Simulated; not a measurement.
Crystal: TePt.

```
Pt Te
1.0
     4.26288    0.00000    0.00000
    -2.13144    3.69176    0.00000
     0.00000    0.00000    5.66177
Pt Te
2 2
Cartesian
  0.0000 0.0000 0.0000
  0.0000 0.0000 2.8309
  0.0000 2.4612 1.4154
  2.1314 1.2306 4.2463
```

Measurements of this composition are mostly on another form, of space group No. 166.

Base run:

```yaml
Program: an electronic-structure code
Functional: PBEsol
Potentials_or_basis: built-in PAW
Cutoff: 420 eV
Density_cutoff: 1680 eV
k_mesh: 7 × 7 × 5
Occupations: fermi-dirac, width 0.05 eV
Spin: no spin polarisation
```

Its results: band gap on the k mesh none (metal or under the smearing width); pressure -4.9 GPa.

After a change of settings the same cell gave: band gap on the k mesh none (metal or under the smearing width); pressure -2.0 GPa. Which change was it?
A. functional from PBEsol to r2SCAN; cutoff from 420 eV to 500 eV; density cutoff from 1680 eV to 2000 eV
B. potentials or basis from built-in PAW to JTH PAW; cutoff from 420 eV to 750 eV; density cutoff from 1680 eV to 3000 eV; valence electrons from 68 to 32
C. k mesh from 7 × 7 × 5 to 6 × 6 × 4
D. potentials or basis from built-in PAW to built-in PAW earlier set; cutoff from 420 eV to 640 eV; density cutoff from 1680 eV to 2560 eV

A.

Caveats: the PAW data sets come from PBE, with cores solved anew for the run's functional, which leaves a small shift of forces and pressure.

Not every run made on this cell is shown here.

Time and hardware: 14 timed runs behind this (inputs of 4 atoms) took 5.1 s to 2 min of wall time each (median 9.8 s), on 2 threads of various AMD EPYC, Arm Neoverse and Intel Xeon processors, plus one NVIDIA H100 GPU for one of the runs. The hosts were shared, and the program was a development build.
